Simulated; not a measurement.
## BaAu₂: eigenvalues along the path

```xyz
3
Lattice="4.8040 0.0000 0.0000 -2.4020 4.1604 0.0000 0.0000 0.0000 4.1190" Properties=species:S:1:pos:R:3 pbc="T T T"
Ba    0.0000    0.0000    0.0000
Au    0.0000    2.7736    2.0595
Au    2.4020    1.3868    2.0595
```

Atom numbers follow the list: Ba1, Au2, Au3.

The cell is COD entry 1510358, as deposited and not checked against the literature; nothing was relaxed.

Spin–orbit coupling is left out, though it moves levels of the heavy atoms by tenths of an eV or more.

Theory: DFT, PBE, all-electron LAPW, scalar-relativistic.

Numerical set-up: a Γ-centred 9×9×9 k mesh, Fermi–Dirac smearing of 0.03 eV, basis error target 1 meV/atom, no spin polarisation.

Path points, in fractions of the reciprocal vectors: Γ (0.000, 0.000, 0.000), M (0.500, 0.000, 0.000), K (0.333, 0.333, 0.000), A (0.000, 0.000, 0.500), L (0.500, 0.000, 0.500), H (0.333, 0.333, 0.500). Levels in eV from the Fermi level; bands 43 to 67, counted from the lowest band of the run. The gap is zero.

```
# k(1/Å) point b43 b44 b45 b46 b47 b48 b49 b50 b51 b52 b53 b54 b55 b56 b57 b58 b59 b60 b61 b62 b63 b64 b65 b66 b67
0.000 Γ -13.08 -13.08 -12.91 -6.83 -4.97 -4.52 -4.52 -4.47 -4.47 -4.05 -4.05 -3.72 -3.43 -3.43 1.06 1.06 1.85 2.94 3.77 5.04 5.04 6.73 6.73 7.77 7.77
0.094 - -13.10 -13.08 -12.91 -6.78 -4.95 -4.55 -4.54 -4.53 -4.52 -3.99 -3.95 -3.74 -3.42 -3.41 0.87 1.08 1.86 3.18 3.58 5.05 5.30 6.52 6.60 7.73 7.77
0.189 - -13.13 -13.09 -12.91 -6.63 -4.91 -4.71 -4.68 -4.57 -4.52 -3.88 -3.78 -3.77 -3.40 -3.38 0.47 1.15 1.91 3.24 3.75 5.07 5.81 6.04 6.26 7.62 7.77
0.283 - -13.18 -13.10 -12.91 -6.40 -4.93 -4.81 -4.79 -4.62 -4.51 -3.86 -3.75 -3.57 -3.40 -3.32 0.01 1.26 1.96 2.94 4.44 5.10 5.51 5.83 6.37 7.45 7.68
0.378 - -13.24 -13.10 -12.91 -6.11 -5.11 -4.92 -4.70 -4.67 -4.47 -3.93 -3.65 -3.42 -3.36 -3.26 -0.46 1.40 2.00 2.74 5.05 5.13 5.18 5.40 6.74 7.36 7.48
0.472 - -13.29 -13.11 -12.91 -5.82 -5.26 -5.01 -4.72 -4.57 -4.41 -4.00 -3.55 -3.48 -3.21 -3.19 -0.93 1.56 2.00 2.63 4.74 5.02 5.16 5.89 6.65 7.19 7.24
0.566 - -13.34 -13.12 -12.91 -5.60 -5.33 -5.07 -4.75 -4.44 -4.33 -4.06 -3.57 -3.45 -3.17 -3.04 -1.37 1.71 1.98 2.60 4.59 4.73 5.19 6.42 6.49 6.85 7.00
0.661 - -13.37 -13.12 -12.91 -5.58 -5.24 -5.11 -4.78 -4.33 -4.25 -4.10 -3.66 -3.36 -3.14 -2.95 -1.71 1.82 1.95 2.61 4.54 4.55 5.21 6.23 6.59 6.83 6.96
0.755 M -13.38 -13.12 -12.91 -5.60 -5.19 -5.12 -4.79 -4.28 -4.21 -4.11 -3.70 -3.32 -3.13 -2.92 -1.85 1.87 1.94 2.62 4.48 4.53 5.22 6.16 6.50 6.76 7.22
0.810 - -13.38 -13.12 -12.91 -5.60 -5.19 -5.13 -4.78 -4.28 -4.22 -4.12 -3.71 -3.28 -3.12 -2.90 -1.86 1.55 2.20 2.64 4.48 4.53 5.15 6.23 6.50 6.77 7.28
0.864 - -13.37 -13.14 -12.91 -5.59 -5.19 -5.16 -4.76 -4.26 -4.22 -4.14 -3.75 -3.19 -3.11 -2.86 -1.87 1.15 2.43 2.69 4.46 4.54 4.97 6.39 6.53 6.81 7.46
0.919 - -13.36 -13.15 -12.91 -5.60 -5.19 -5.19 -4.73 -4.25 -4.23 -4.16 -3.79 -3.09 -3.04 -2.79 -1.90 0.73 2.60 2.77 4.44 4.53 4.75 6.57 6.58 6.87 7.48
0.973 - -13.35 -13.17 -12.91 -5.60 -5.22 -5.20 -4.70 -4.23 -4.23 -4.18 -3.85 -3.07 -2.84 -2.70 -1.94 0.29 2.74 2.89 4.41 4.50 4.51 6.63 6.77 6.94 7.50
1.028 - -13.33 -13.20 -12.91 -5.61 -5.23 -5.20 -4.66 -4.23 -4.22 -4.20 -3.92 -3.05 -2.62 -2.59 -1.99 -0.13 2.84 3.03 4.27 4.38 4.45 6.70 6.94 7.01 7.53
1.082 - -13.31 -13.22 -12.91 -5.63 -5.23 -5.21 -4.62 -4.22 -4.21 -4.21 -3.99 -3.03 -2.47 -2.40 -2.05 -0.53 2.91 3.19 4.03 4.36 4.40 6.79 7.06 7.10 7.51
1.137 - -13.29 -13.25 -12.91 -5.64 -5.22 -5.22 -4.60 -4.22 -4.21 -4.19 -4.06 -3.03 -2.34 -2.21 -2.12 -0.83 2.96 3.38 3.80 4.34 4.36 6.88 7.05 7.23 7.42
1.191 K -13.27 -13.27 -12.91 -5.64 -5.22 -5.22 -4.59 -4.22 -4.22 -4.13 -4.13 -3.02 -2.21 -2.17 -2.17 -0.96 2.98 3.59 3.59 4.34 4.34 6.98 6.98 7.33 7.33
1.300 - -13.31 -13.23 -12.91 -5.62 -5.24 -5.21 -4.61 -4.26 -4.24 -4.19 -3.97 -3.04 -2.59 -2.39 -1.86 -0.60 2.91 3.20 4.02 4.39 4.39 6.73 7.15 7.19 7.47
1.409 - -13.32 -13.19 -12.91 -5.56 -5.34 -5.18 -4.64 -4.36 -4.31 -4.14 -3.77 -3.09 -3.07 -2.62 -1.50 0.03 2.72 2.90 4.45 4.51 4.52 6.59 7.02 7.23 7.43
1.518 - -13.30 -13.15 -12.91 -5.62 -5.37 -5.11 -4.65 -4.44 -4.44 -4.07 -3.60 -3.43 -3.13 -2.88 -1.09 0.61 2.47 2.73 4.64 4.77 4.80 6.62 6.72 7.00 7.48
1.627 - -13.26 -13.12 -12.91 -5.93 -5.21 -5.01 -4.65 -4.60 -4.49 -3.98 -3.62 -3.47 -3.21 -3.15 -0.64 1.02 2.22 2.70 4.87 5.00 5.10 5.78 7.08 7.12 7.19
1.736 - -13.20 -13.10 -12.91 -6.27 -5.01 -4.87 -4.74 -4.62 -4.52 -3.89 -3.74 -3.43 -3.41 -3.29 -0.16 1.18 2.04 2.85 4.80 5.07 5.29 5.62 6.66 7.34 7.49
1.845 - -13.14 -13.09 -12.91 -6.57 -4.89 -4.75 -4.72 -4.58 -4.52 -3.85 -3.81 -3.69 -3.40 -3.36 0.35 1.15 1.93 3.14 3.96 5.07 5.88 6.00 6.12 7.57 7.75
1.954 - -13.10 -13.09 -12.91 -6.76 -4.95 -4.57 -4.56 -4.54 -4.52 -3.97 -3.93 -3.74 -3.42 -3.41 0.82 1.09 1.87 3.25 3.53 5.05 5.37 6.46 6.55 7.72 7.77
2.063 Γ -13.08 -13.08 -12.91 -6.83 -4.97 -4.52 -4.52 -4.47 -4.47 -4.05 -4.05 -3.72 -3.43 -3.43 1.06 1.06 1.85 2.94 3.77 5.04 5.04 6.73 6.73 7.77 7.77
2.158 - -13.08 -13.08 -12.94 -6.79 -4.94 -4.55 -4.55 -4.46 -4.46 -4.07 -4.07 -3.70 -3.42 -3.42 1.11 1.11 1.86 2.95 3.57 4.92 4.92 6.86 6.86 7.65 7.65
2.254 - -13.07 -13.07 -13.02 -6.66 -4.86 -4.60 -4.60 -4.44 -4.44 -4.12 -4.12 -3.64 -3.39 -3.39 1.28 1.28 1.78 3.00 3.23 4.64 4.64 7.14 7.14 7.34 7.34
2.349 - -13.14 -13.06 -13.06 -6.47 -4.72 -4.66 -4.66 -4.43 -4.43 -4.20 -4.20 -3.55 -3.35 -3.35 1.36 1.54 1.54 3.09 3.22 4.33 4.33 6.89 6.89 7.41 7.41
2.444 - -13.28 -13.05 -13.05 -6.25 -4.73 -4.73 -4.51 -4.43 -4.43 -4.28 -4.28 -3.44 -3.32 -3.32 0.65 1.90 1.90 3.23 3.60 4.05 4.05 6.35 6.35 7.07 7.63
2.540 - -13.41 -13.03 -13.03 -6.04 -4.79 -4.79 -4.42 -4.42 -4.35 -4.35 -4.23 -3.32 -3.29 -3.29 -0.13 2.32 2.32 3.42 3.83 3.83 4.19 5.76 5.76 6.35 7.78
2.635 - -13.51 -13.02 -13.02 -5.88 -4.85 -4.85 -4.42 -4.42 -4.41 -4.41 -3.88 -3.27 -3.27 -3.22 -0.87 2.81 2.81 3.66 3.66 3.68 4.92 5.15 5.15 5.64 7.81
2.730 - -13.58 -13.01 -13.01 -5.78 -4.88 -4.88 -4.45 -4.45 -4.42 -4.42 -3.51 -3.25 -3.25 -3.14 -1.47 3.35 3.35 3.56 3.56 4.02 4.53 4.53 5.01 5.73 7.27
2.826 A -13.61 -13.01 -13.01 -5.74 -4.89 -4.89 -4.46 -4.46 -4.42 -4.42 -3.32 -3.25 -3.25 -3.12 -1.75 3.52 3.52 3.92 3.92 3.94 3.94 4.38 4.55 6.53 6.56
2.920 - -13.60 -13.02 -13.01 -5.77 -4.88 -4.87 -4.61 -4.59 -4.25 -4.24 -3.32 -3.31 -3.25 -3.12 -1.64 2.90 3.07 3.48 3.92 3.94 4.40 4.85 5.27 6.53 6.57
3.015 - -13.59 -13.04 -13.02 -5.84 -4.85 -4.82 -4.75 -4.70 -4.04 -4.01 -3.46 -3.27 -3.25 -3.13 -1.34 1.97 2.47 2.91 4.03 4.03 5.01 5.49 6.30 6.54 6.60
3.109 - -13.57 -13.08 -13.03 -5.91 -4.87 -4.81 -4.79 -4.75 -3.81 -3.81 -3.62 -3.25 -3.21 -3.11 -0.95 1.10 1.89 2.39 4.16 4.22 5.61 6.11 6.55 6.62 7.24
3.203 - -13.54 -13.11 -13.05 -5.94 -4.97 -4.88 -4.77 -4.69 -3.72 -3.67 -3.57 -3.26 -3.21 -2.97 -0.50 0.32 1.35 1.95 4.34 4.50 6.17 6.51 6.57 6.74 7.60
3.298 - -13.52 -13.15 -13.06 -5.92 -5.05 -5.00 -4.72 -4.65 -3.77 -3.58 -3.32 -3.26 -3.25 -2.74 -0.34 -0.07 0.86 1.62 4.56 4.86 6.40 6.59 6.66 7.15 7.41
3.392 - -13.50 -13.18 -13.07 -5.84 -5.15 -5.10 -4.68 -4.65 -3.75 -3.52 -3.29 -3.26 -3.10 -2.50 -0.88 0.27 0.46 1.44 4.80 5.26 6.11 6.64 7.03 7.18 7.46
3.486 - -13.48 -13.21 -13.08 -5.72 -5.31 -5.14 -4.67 -4.65 -3.72 -3.47 -3.35 -3.26 -2.93 -2.26 -1.28 0.18 0.42 1.46 5.00 5.61 5.80 6.76 6.98 7.26 7.53
3.581 L -13.48 -13.21 -13.08 -5.62 -5.43 -5.15 -4.67 -4.64 -3.71 -3.43 -3.39 -3.26 -2.87 -2.14 -1.46 0.08 0.44 1.50 5.08 5.66 5.77 6.89 6.98 7.17 7.33
3.635 - -13.48 -13.21 -13.09 -5.61 -5.43 -5.14 -4.74 -4.57 -3.72 -3.43 -3.39 -3.25 -2.87 -2.14 -1.54 0.18 0.45 1.48 5.12 5.64 5.75 6.90 6.94 7.15 7.37
3.690 - -13.48 -13.21 -13.09 -5.58 -5.44 -5.13 -4.81 -4.48 -3.74 -3.42 -3.39 -3.23 -2.89 -2.14 -1.74 0.40 0.48 1.42 5.24 5.59 5.69 6.83 6.93 7.12 7.45
3.744 - -13.48 -13.21 -13.10 -5.54 -5.44 -5.11 -4.87 -4.39 -3.78 -3.41 -3.39 -3.20 -2.90 -2.14 -1.98 0.53 0.68 1.32 5.42 5.52 5.62 6.69 6.98 7.06 7.54
3.799 - -13.47 -13.20 -13.11 -5.49 -5.45 -5.10 -4.93 -4.30 -3.82 -3.40 -3.39 -3.17 -2.92 -2.23 -2.15 0.60 0.96 1.21 5.43 5.55 5.65 6.52 7.01 7.02 7.64
3.853 - -13.47 -13.19 -13.13 -5.44 -5.43 -5.10 -4.97 -4.21 -3.86 -3.39 -3.38 -3.14 -2.92 -2.44 -2.16 0.67 1.10 1.21 5.34 5.50 5.92 6.35 6.97 7.07 7.71
3.908 - -13.47 -13.19 -13.14 -5.44 -5.37 -5.13 -4.99 -4.13 -3.91 -3.38 -3.38 -3.12 -2.91 -2.62 -2.18 0.75 1.00 1.40 5.26 5.51 6.16 6.22 6.93 7.10 7.56
3.962 - -13.47 -13.18 -13.15 -5.42 -5.30 -5.18 -5.01 -4.06 -3.96 -3.37 -3.37 -3.11 -2.88 -2.75 -2.19 0.82 0.92 1.51 5.20 5.60 5.97 6.52 6.90 7.06 7.38
4.017 H -13.47 -13.17 -13.17 -5.42 -5.24 -5.24 -5.02 -4.01 -4.01 -3.37 -3.37 -3.10 -2.83 -2.83 -2.20 0.87 0.87 1.54 5.18 5.77 5.77 6.83 6.83 6.89 7.33
4.126 - -13.47 -13.18 -13.14 -5.52 -5.27 -5.13 -5.00 -4.12 -3.93 -3.39 -3.37 -3.12 -2.86 -2.76 -2.10 0.86 0.86 1.45 5.28 5.37 6.17 6.22 6.97 7.35 7.37
4.235 - -13.48 -13.18 -13.12 -5.71 -5.19 -5.06 -4.95 -4.24 -3.88 -3.44 -3.37 -3.16 -2.84 -2.83 -1.71 0.66 1.00 1.32 5.00 5.40 5.74 6.50 7.25 7.40 7.49
4.344 - -13.50 -13.16 -13.09 -5.86 -5.08 -5.01 -4.89 -4.38 -3.85 -3.51 -3.39 -3.20 -3.00 -2.85 -1.09 0.27 1.27 1.30 4.66 4.95 6.13 6.56 7.08 7.31 7.43
4.453 - -13.53 -13.13 -13.06 -5.94 -4.96 -4.96 -4.84 -4.54 -3.80 -3.59 -3.50 -3.23 -3.11 -2.97 -0.30 -0.22 1.48 1.67 4.38 4.55 6.48 6.54 6.61 6.94 7.52
4.562 - -13.55 -13.09 -13.04 -5.93 -4.88 -4.85 -4.83 -4.68 -3.73 -3.72 -3.68 -3.25 -3.14 -3.13 -0.74 0.62 1.85 2.16 4.16 4.26 5.95 6.38 6.56 6.60 7.58
4.671 - -13.58 -13.05 -13.03 -5.86 -4.85 -4.79 -4.78 -4.74 -3.97 -3.94 -3.51 -3.25 -3.25 -3.13 -1.23 1.65 2.38 2.74 4.01 4.07 5.24 5.69 6.54 6.60 6.61
4.780 - -13.60 -13.02 -13.01 -5.78 -4.88 -4.86 -4.63 -4.61 -4.22 -4.21 -3.34 -3.30 -3.25 -3.12 -1.60 2.74 3.00 3.39 3.92 3.95 4.50 4.94 5.43 6.53 6.57
4.889 A -13.61 -13.01 -13.01 -5.74 -4.89 -4.89 -4.46 -4.46 -4.42 -4.42 -3.32 -3.25 -3.25 -3.12 -1.75 3.52 3.52 3.92 3.92 3.94 3.94 4.38 4.55 6.53 6.56
```

Timing: the run behind this (3 atoms in its input) took 2.2 min of wall time on one thread (processor not recorded). Launch command: `dft run input.yaml --threads 1 --pin off --max-ram 3072MiB --backend cpu --events-out ev --progress --plain --runs-dir out`. The program was a development build.
